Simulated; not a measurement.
**W2C: squeezing one contact**

One table from this session's results is given with a row withheld; the runs are named, their logs left out.

Program: an electronic-structure code. Level of theory: DFT PBE, with the methods named in each step. These are calculated values, not measurements.

3 further runs of the same task are left out: 3 that didn't finish.

### The structure to begin with

Symmetry: P-3m1, No. 164, trigonal system. The conventional cell has a = 3.070 Å, b = 3.070 Å, c = 4.678 Å, α = 90.00°, β = 90.00°, γ = 120.00°. W (site symmetry 3m) has 3 C at 2.13 Å as nearest neighbours. C (site symmetry -3m) has 6 W at 2.13 Å as nearest neighbours.

Structure file:

```
W C
1.0
     3.07005    0.00000    0.00000
    -1.53502    2.65874    0.00000
     0.00000    0.00000    4.67843
W C
2 1
Cartesian
  0.0000 1.7725 3.4917
  1.5350 0.8862 1.1868
  0.0000 0.0000 0.0000
```

Atoms are numbered in the order of the input: W1, W2, C3.

Set-up of the first run:

Contents of input.yaml:

```yaml
crystal:
  lattice:
    - [3.070045642, 0.0, 0.0]
    - [-1.535022821, 2.6587375167, 0.0]
    - [0.0, 0.0, 4.678428]
  atoms:
    - { symbol: W, position: [0.3333333333, 0.6666666667, 0.746331] }
    - { symbol: W, position: [0.6666666667, 0.3333333333, 0.253669] }
    - { symbol: C, position: [0.0, 0.0, 0.0] }
kpoints:
  mp_grid: { grid: [11, 11, 7] }
scf:
  occupations: { method: fermi_dirac, width: 0.05 }
hamiltonian:
  xc: pbe
  pseudopotentials: { kind: all_electron, lapw: { basis_error: 0.001 } }
output:
  forces: true
  stress: true
  eigenvalues: true
  populations: true
```

Started as:

```console
dft run input.yaml --threads 1 --pin off --max-ram 3072MiB --backend cpu --events-out ev --progress --plain --runs-dir out
```

Among the steps run: The bond as given, LAPW; Shortest bond scaled by 1, crystal datasets; Shortest bond scaled by 1.1, LAPW; Shortest bond scaled by 0.76, norm-conserving.

One table of the session follows, with a row left open; its other results are not shown here.

```
              method  length (Å)  force along the bond (eV/Å)  pressure (GPa)  largest force (eV/Å)
                LAPW       2.133                       -0.025           -1.87                 0.091
                LAPW       2.346                       -1.843           -1.18                 2.202
                 PAW       1.365                       51.699          100.54                52.632
                 PAW       1.493                       30.480           61.89                31.106
                 PAW       1.621                       17.412           35.37                17.755
                 PAW       2.133                       -0.027           -1.94                 0.098
                 PAW       2.346                            ?               ?                     ?
PAW (level accurate)       1.365                       51.308           99.61                52.248
    crystal datasets       2.133                       -0.025           -1.87                 0.091
     norm-conserving       1.621                       17.294           35.19                17.642
```

Q: Estimate the row for PAW, 2.346 from the others.

As computed: force along the bond (eV/Å): -1.847; pressure (GPa): -1.24; largest force (eV/Å): 2.206. In the column «force along the bond (eV/Å)» it is the lowest.

To keep in mind: Rows by PAW come from runs of the same series that aren't printed here. Warnings in the runs' records: gradients without spin orbit, crystal datasets made.

Cost: 10 timed runs behind this (inputs of 3 atoms) took 5.9 s to 8.3 min of wall time each (median 42 s), on one thread of Arm Neoverse V1. The hosts were shared with other jobs. The program was a development build.
